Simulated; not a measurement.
**Nb: the effect of target pressure**

The system is Nb.

```
Nb
1.0
    -1.66395    1.66395    1.66395
     1.66395   -1.66395    1.66395
     1.66395    1.66395   -1.66395
Nb
1
Cartesian
  0.0000 0.0000 0.0000
```

Alike in all runs:

- Program: an electronic-structure code
- Task: relaxation of cell and atoms
- Functional: PBEsol
- Potentials or basis: all-electron LAPW, scalar-relativistic
- Basis error allowed: 0.001 eV/atom
- k mesh: 11 × 11 × 11
- Occupations: fermi-dirac, width 0.05 eV
- Spin: no spin polarisation

Each run relaxes the cell or the atoms first.

```tsv
target pressure	relaxed volume (Å³/atom)
0 GPa	17.59
5 GPa	17.13
10 GPa	16.71
20 GPa	?
30 GPa	15.34
```

Question: What does the run with target pressure 20 GPa give?

Answer: Relaxed volume 15.97 Å³/atom.

Worked out: In Murnaghan's law V^(-B') rises as a straight line in P. The other rows fit best with B' = 2.6, V0 = 17.59 Å³/atom and B0 = 183 GPa, which gives 15.97 Å³/atom at 20 GPa, against the run's 15.97.

Caveats: the volume moved by over 15 % (some runs).

Run times: 5 timed runs behind this (PBEsol cell relaxation) took 7.9 to 10 s of wall time each (median 8.4 s), on one thread of Intel Xeon 6975P-C (Granite Rapids). The hosts were shared, so the times are rough. The program was a development build.
